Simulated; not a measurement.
## Run record: TiCo₃

TiCo₃ is taken as a measured crystal structure (space group Pm-3m), 4 atoms in the cell. Source: COD entry 1523987; the sample's temperature and pressure aren't taken into account, and it need not be the stable phase.

These are results of DFT, PBE, PAW, plane waves, scalar-relativistic, not measurements.

Input file:

```yaml
crystal:
  lattice:
    - [3.614, 0.0, 0.0]
    - [0.0, 3.614, 0.0]
    - [0.0, 0.0, 3.614]
  atoms:
    - { symbol: Co, position: [0.0, 0.5, 0.5], spin: 3.0 }
    - { symbol: Co, position: [0.5, 0.0, 0.5], spin: 3.0 }
    - { symbol: Co, position: [0.5, 0.5, 0.0], spin: 3.0 }
    - { symbol: Ti, position: [0.0, 0.0, 0.0], spin: 1.0 }
magnetization:
  spin_polarized: true
hamiltonian:
  xc: pbe
  pseudopotentials: { kind: paw }
basis:
  ecutwfc: 420
kpoints:
  mp_grid: { grid: [7, 7, 7] }
scf:
  occupations: { method: fermi_dirac, width: 0.1 }
  lower_state_search: "off"
  algorithm: density_mixing
  mixing: { spin_hold: "off" }
output:
  forces: true
  stress: true
```

What the program printed (shortened):

```
Pseudopotentials: kind: paw
Pseudopotential: Co, paw, valence charge 17, recommended cutoff 420 eV (normal), Co.paw
Pseudopotential: Ti, paw, valence charge 12, recommended cutoff 420 eV (normal), Ti.paw
Functional definition: PBE
Crystal: 4 atoms, lattice volume = 47.202 Å³
Basis set: ecut = 420 eV, 925 PW (Γ), exchange–correlation on 50×50×50 points (8 copies of the dense FFT grid, shifted against one another)
Bands: 44, of which v1, the nominal top of the filled ones, is band 32 counted from 1 (31 counted from 0)
Symmetry: 48 space group operations
Space group: Pm-3m (ITA 221), of the structure as read, at distance tolerance 3.6e-5 Å
Magnetic group: BNS 221.92 (UNI 1594), of the structure as read, at distance tolerance 3.6e-5 Å
k-points: 20 of 343
Non-local potential: Co, projectors of the file, l = 0: 3, l = 1: 2, l = 2: 3, l = 3: 1
Non-local potential: Ti, projectors of the file, l = 0: 3, l = 1: 2, l = 2: 3, l = 3: 1
Initial density: superposition of atomic densities (chi_scale 0.1, normalization cell)
Starting moments: Σ|m| = 10 μB on 4 of 4 sites
Initial wavefunctions: pseudopotential atomic-orbital guess
Functional: x = pbe(κ = 0.804, μ = 0.2195149727645171), c = pbe(β = 0.06672455060314922)
SCF iter   1: F=—  HF=-17877.326074 eV  |F-HF|=—  |Δ(HF+E_count)|=         —  Δρ=1.76e-1 (↑1.76e-1 ↓1.72e-1)  dr2=4.00e0  dr2_m=1.24e1  M=3.385 μB ∫|m|=4.457 μB  β_m=0.30  ethr=3.10e-3  ⟨swp⟩=5.8  Hψ=5586  notcnv=0  defer=8
preconditioner: auto → Kerker (q_TF=auto, 2.863 Å⁻¹)  [metal: Δε(μ)=0.011 eV  Ē_g=12.617 eV  σ=0.100 eV  W_gap=0.03  n_scr=18 (ndim 8)  ℏωp=32.9 eV  f_vac=0.000  D(μ)=5.80/eV (n_scr^D=80)]
spin=Collinear: Kerker preconditioning applied to the charge; magnetization (m = ρ↑ − ρ↓) channel mixes plain (no charge-response kernel on spin).
SCF iter   2: F=—  HF=-17878.007026 eV  |F-HF|=—  |Δ(HF+E_count)|=   6.81e-1  Δρ=1.47e-1 (↑1.47e-1 ↓1.11e-1)  dr2=8.67e-1  dr2_m=7.08e0  M=3.063 μB ∫|m|=4.472 μB  β_m=0.65  ethr=3.10e-3  ⟨swp⟩=2.0  Hψ=2419  notcnv=0  defer=94
SCF iter   3: F=—  HF=-17881.744001 eV  |F-HF|=—  |Δ(HF+E_count)|=    3.74e0  Δρ=1.88e-1 (↑9.25e-2 ↓1.88e-1)  dr2=2.70e1  dr2_m=1.08e0  M=2.149 μB ∫|m|=3.283 μB  β_m=0.39  ethr=1.38e-3  ⟨swp⟩=3.2  Hψ=3854  notcnv=0  defer=95  recentre
SCF iter   4: F=—  HF=-17879.267457 eV  |F-HF|=—  |Δ(HF+E_count)|=    2.48e0  Δρ=2.87e-2 (↑2.87e-2 ↓1.64e-2)  dr2=6.34e-1  dr2_m=6.79e-2  M=2.755 μB ∫|m|=4.263 μB  β_m=0.45  ethr=1.38e-3  ⟨swp⟩=3.0  Hψ=4049  notcnv=0  defer=116
SCF iter   5: F=—  HF=-17879.251936 eV  |F-HF|=—  |Δ(HF+E_count)|=   1.55e-2  Δρ=1.59e-2 (↑5.12e-3 ↓1.59e-2)  dr2=1.93e-1  dr2_m=1.95e-2  M=2.701 μB ∫|m|=4.022 μB  β_m=0.73  ethr=1.01e-3  ⟨swp⟩=2.5  Hψ=2486  notcnv=0  defer=77
SCF iter   6: F=—  HF=-17879.241406 eV  |F-HF|=—  |Δ(HF+E_count)|=   1.05e-2  Δρ=7.96e-3 (↑1.72e-3 ↓7.96e-3)  dr2=3.67e-2  dr2_m=4.60e-3  M=2.685 μB ∫|m|=4.005 μB  β_m=0.86  ethr=3.06e-4  ⟨swp⟩=2.0  Hψ=2045  notcnv=0  defer=77
SCF iter   7: F=—  HF=-17879.239942 eV  |F-HF|=—  |Δ(HF+E_count)|=   1.46e-3  Δρ=2.03e-3 (↑2.03e-3 ↓1.17e-3)  dr2=7.12e-4  dr2_m=1.04e-3  M=2.675 μB ∫|m|=3.969 μB  β_m=0.93  ethr=5.83e-5  ⟨swp⟩=1.2  Hψ=1711  notcnv=0  defer=77
SCF iter   8: F=—  HF=-17879.240250 eV  |F-HF|=—  |Δ(HF+E_count)|=   3.08e-4  Δρ=1.05e-3 (↑1.05e-3 ↓1.63e-4)  dr2=3.03e-4  dr2_m=1.37e-4  M=2.659 μB ∫|m|=3.921 μB  β_m=0.97  ethr=1.13e-6  ⟨swp⟩=1.6  Hψ=2016  notcnv=0  defer=77
SCF iter   9: F=—  HF=-17879.240365 eV  |F-HF|=—  |Δ(HF+E_count)|=   1.15e-4  Δρ=9.54e-4 (↑7.34e-4 ↓9.54e-4)  dr2=1.27e-3  dr2_m=1.14e-5  M=2.648 μB ∫|m|=3.884 μB  β_m=0.98  ethr=4.81e-7  ⟨swp⟩=2.5  Hψ=2979  notcnv=0  defer=77  recentre
SCF iter  10: F=—  HF=-17879.240278 eV  |F-HF|=—  |Δ(HF+E_count)|=   8.74e-5  Δρ=5.91e-4 (↑5.91e-4 ↓8.75e-5)  dr2=1.53e-4  dr2_m=3.32e-5  M=2.654 μB ∫|m|=3.904 μB  β_m=0.99  ethr=4.81e-7  ⟨swp⟩=1.8  Hψ=2116  notcnv=0  defer=77
SCF iter  11: F=—  HF=-17879.240253 eV  |F-HF|=—  |Δ(HF+E_count)|=   2.45e-5  Δρ=1.01e-4 (↑1.01e-4 ↓5.48e-5)  dr2=6.97e-7  dr2_m=2.50e-6  M=2.650 μB ∫|m|=3.890 μB  β_m=0.93  ethr=2.42e-7  ⟨swp⟩=1.6  Hψ=1851  notcnv=0  defer=77
SCF iter  12: F=—  HF=-17879.240267 eV  |F-HF|=—  |Δ(HF+E_count)|=   1.36e-5  Δρ=1.84e-5 (↑1.18e-5 ↓1.84e-5)  dr2=8.67e-8  dr2_m=8.84e-8  M=2.648 μB ∫|m|=3.886 μB  β_m=0.97  ethr=1.59e-10  ⟨swp⟩=3.0  Hψ=6646  notcnv=0
SCF iter  13: F=-17879.240267 eV  HF=-17879.240267 eV  |F-HF|=3.96e-9  |Δ(HF+E_count)|=   1.90e-8  Δρ=3.00e-6 (↑3.00e-6 ↓1.49e-6)  dr2=5.15e-9  dr2_m=3.77e-10  M=2.648 μB ∫|m|=3.886 μB  ethr=1.38e-10  ⟨swp⟩=2.0  Hψ=4885  notcnv=0
SCF 1 converged in 13 iterations: F = -17879.240267 eV  dr2 = 5.15e-9
  greatest PAW one-centre occupation: 1.000 electrons in one spin orbital (limit 2), on the Co atom at site 2 (counted from 0), in its partial waves of l = 1
SCF converged after 13 iterations
Magnetization: 2.6482 μB (32.8241 up, 30.1759 down)
Absolute magnetization: 3.8861 μB (∫|ρ↑−ρ↓|, with the PAW one-centre terms)
Spin contamination: 0.1681 ħ² per cell (⟨S²⟩ above its minimum at these occupations)
Per-site moments (μB) at R_I (Å): [(1.0838, 1.0541), (1.0838, 1.0541), (1.0838, 1.0541), (-0.3724, 1.0541)]
Free energy (F): -17879.240267 eV
Harris-Foulkes:  -17879.240267 eV  (|F-HF|=3.96e-9)
Internal energy: -17879.089816 eV  (E = F + TS)
E sigma→0 (E₀):  -17879.165041 eV
Entropy (-TS):   -0.150450 eV (-37.613 meV/atom)
Fermi energy:    17.683098 eV
--- Per-component energies (eV) ---
  E_band       = -876.372571
  E_kinetic    = 1640.209273
  E_local      = -9633.394824  (includes V_loc(G=0)·N_el)
  E_nonlocal   = 1367.292134
  E_hartree    = 4064.124899
  E_xc         = -576.637710
  E_vxc        = -740.394600  (∫ρ·V_xc dr)
  E_paw        = -5593.270446  (= ΣΔE_a)
  E_vpaw       = -1638.343696  (= ΣTr[D̂ρ^β])
  E_aug_tail   = 0.000380  (compensation charges beyond the density's cutoff)
  E_ewald      = -9147.413523
  E_smearing   = -0.150450  (= −TS)
  E_closure    = -0.000000  (closes the sum)
  Σ components = -17879.240267   (vs F -17879.240267, Δ=0.00e0)
--- Forces (eV/Å), atoms counted from 1 ---
  atom   1  Co     0.00000000     0.00000000     0.00000000
  atom   2  Co     0.00000000    -0.00000000     0.00000000
  atom   3  Co     0.00000000    -0.00000000     0.00000000
  atom   4  Ti    -0.00000000     0.00000000    -0.00000000
  max |Σ_I F_I| component: 2.49e-28 eV/Å
--- Stress (GPa, compression-positive) ---
       -1.503285       0.000000       0.000000
        0.000000      -1.503285       0.000000
        0.000000       0.000000      -1.503285
  P = ⅓ Tr σ = -1.5033 GPa (-15.033 kbar)
```

Among 15 converged runs of this cell from various starts and settings, this end is the lowest found. Sign patterns typed on Co1 Co2 Co3 Ti4: ++++, +-++, +++-, +-+-, 00+0; other orders that fit weren't typed.

The program warns that the starting moments weren't kept.

The run took 3.5 s on 2 threads of Arm Neoverse V2, on a shared host, peak memory 0.35 GiB.
